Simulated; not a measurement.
Computed with an electronic-structure code, not measured. Plane-wave DFT: an element X is put into a periodic supercell of the crystal below and the atoms relax. X is one of the candidates, and is told by the neutral defect's formation energy over the elements (uncorrected), its moments where the run had spin, and its relaxed neighbours, eight at most.

```
cell
1.0
     0.0000    2.7192    2.7192
     2.7192    0.0000    2.7192
     2.7192    2.7192    0.0000
Ga P
1 1
Direct
  0.0000 0.0000 0.0000
  0.2500 0.2500 0.2500
```

| quantity | value |
| --- | --- |
| host atoms in supercell | 32 |
| functional | PBEsol |
| wave cutoff | 420 eV |
| k mesh | 2, 2, 2 |
| k shift | 0.5, 0.5, 0.5 mesh steps |
| gaussian smearing | 0.02 eV |
| start displacement | 0 angstrom |
| electrons started on | no chosen atoms |
| candidate elements | N, O, F, Al, Sc, Cu |
| found formation energy | -0.313 eV |
| found largest move from host sites | 0.005 angstrom |

```json
{"supercell vector": "A", "supercell times a (host cell vectors)": "-1", "supercell times b (host cell vectors)": "3", "supercell times c (host cell vectors)": "-1"}
{"supercell vector": "B", "supercell times a (host cell vectors)": "3", "supercell times b (host cell vectors)": "-1", "supercell times c (host cell vectors)": "-1"}
{"supercell vector": "C", "supercell times a (host cell vectors)": "-1", "supercell times b (host cell vectors)": "-1", "supercell times c (host cell vectors)": "-1"}
```

| change element | change kind | change place a (host cell vectors) | change place b (host cell vectors) | change place c (host cell vectors) |
| --- | --- | --- | --- | --- |
| X | on Ga | 0 | 0 | -1 |

```
found neighbour element  found neighbour distance (angstrom)
                      P                                 2.36
                      P                                 2.36
                      P                                 2.36
                      P                                 2.36
```

Problem. Which element is X?

Solution. Al.

Caveats: the atoms kept the symmetry of the start, so a distorted state could lie lower; the supercell is small.

Timing: 4 timed runs behind this (inputs of 2 to 32 atoms) needed 1.5 to 14 s of wall time each, on 8 threads of Arm Neoverse V1. Of these: PBEsol cell relaxation (2 atoms), 1.8 s; PBEsol single point (32 atoms), 5.2 s; PBEsol relaxation (32 atoms), 14 s. Launch command: `dft run input.yaml --threads 8 --pin off --max-ram 16384MiB --backend cpu --events-out ev --progress --plain --runs-dir out`. This isn't a like-for-like benchmark. The machines were shared, and the program was a development build.
